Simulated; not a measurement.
Bulk crystal (Zr$_{2}$Au) after relaxation:

```
Zr Au
1.0
    -1.64841    1.64841    5.83318
     1.64841   -1.64841    5.83318
     1.64841    1.64841   -5.83318
Zr Au
2 1
Direct
  0.34012 0.34012 0.00000
  0.65988 0.65988 0.00000
  0.00000 0.00000 0.00000
```

Miller indices refer to the conventional cell of I4/mmm (No. 139), a = 3.297 Å, b = 3.297 Å, c = 11.666 Å, α = 90.00°, β = 90.00°, γ = 90.00°.

Consider the (001) slab of 6 planes, 9.6 Å thick with 15 Å of vacuum as cut; outer planes Zr (top) and Zr (bottom), all atoms relaxed.

Computed with an electronic-structure code, DFT r2SCAN, scalar-relativistic, plane waves, PAW. Settings: cutoff 500 eV, Γ-centred mesh 11×11×1 on the computed 6-atom cell, Gaussian smearing of 0.10 eV; no spin polarisation. A dipole correction removes the field between periodic images along c.

Task: Estimate the surface energy (mean of both faces).

Result: 2.45 J/m².

Task: Give the work function.

Result: 4.01 eV.

Task: The top two planes lie 1.865 Å apart in the bulk. How does relaxation change this?

Result: The spacing becomes 1.849 Å (-0.9 %).

Spin-orbit coupling is left out, which matters for the bands of heavy elements. In some of the runs charge leaks into the vacuum, so their work functions can be off.

Wall times, where recorded: r2SCAN single point (2 runs, 3 to 6 atoms), 40 to 71 s each on one thread (processor not recorded); r2SCAN relaxation (6 atoms), 5.2 min on one thread (processor not recorded); r2SCAN cell relaxation (3 atoms), 9.5 min on one thread of Arm Neoverse V1. Each time covers all that its run computed. Some hosts were shared, and the program was a development build.
